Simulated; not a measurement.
Two runs on AlP

The cell is COD entry 9008831, as deposited and not checked against the literature; nothing was relaxed. It is an old determination, and later ones may differ. The listed cell was then made from it by scaling, straining or moving an atom.

First run: DFT, PBE, all-electron PAW with datasets made for the crystal, scalar-relativistic.

Command: `dft run input.yaml --threads 1 --pin off --max-ram 2048MiB --backend cpu --events-out ev --progress --plain --runs-dir out` The run took 9.9 s on 1 thread of Arm Neoverse V2, with other jobs on the host, peak memory 0.47 GiB.

```yaml
crystal:
  lattice:
    - [-0.027255, 2.7118725, 2.7118725]
    - [2.7118725, -0.027255, 2.7118725]
    - [2.7118725, 2.7118725, -0.027255]
  atoms:
    - { symbol: Al, position: [0.0, 0.0, 0.0] }
    - { symbol: P, position: [0.75, 0.75, 0.75] }
kpoints:
  mp_grid: { grid: [12, 12, 12] }
scf:
  occupations: { method: fermi_dirac, width: 0.03 }
hamiltonian:
  xc: pbe
  pseudopotentials: { kind: all_electron, datasets: crystal }
output:
  forces: true
  stress: true
  eigenvalues: true
  efg: { contact_densities: true }
```

Result: converged; pressure 2.71 GPa; largest force 0.163 eV/Å; gap on the k mesh 1.53 eV; 8 SCF iterations.

A second input differs as follows:

```diff
@@ -11,4 +11,6 @@
 scf:
   occupations: { method: fermi_dirac, width: 0.03 }
+  mixing: { algorithm: broyden, beta: 1.0, ndim: 1, preconditioner: none }
+  max_iter: 80
 hamiltonian:
   xc: pbe
```

Problem. Does the change harm the result?

Solution. Not here: the run converged; energy at zero smearing 0.0 meV/atom from the first run; pressure 2.71 GPa; largest force 0.163 eV/Å; gap on the k mesh 1.53 eV; 9 SCF iterations, so the odd setting did no harm in this case.
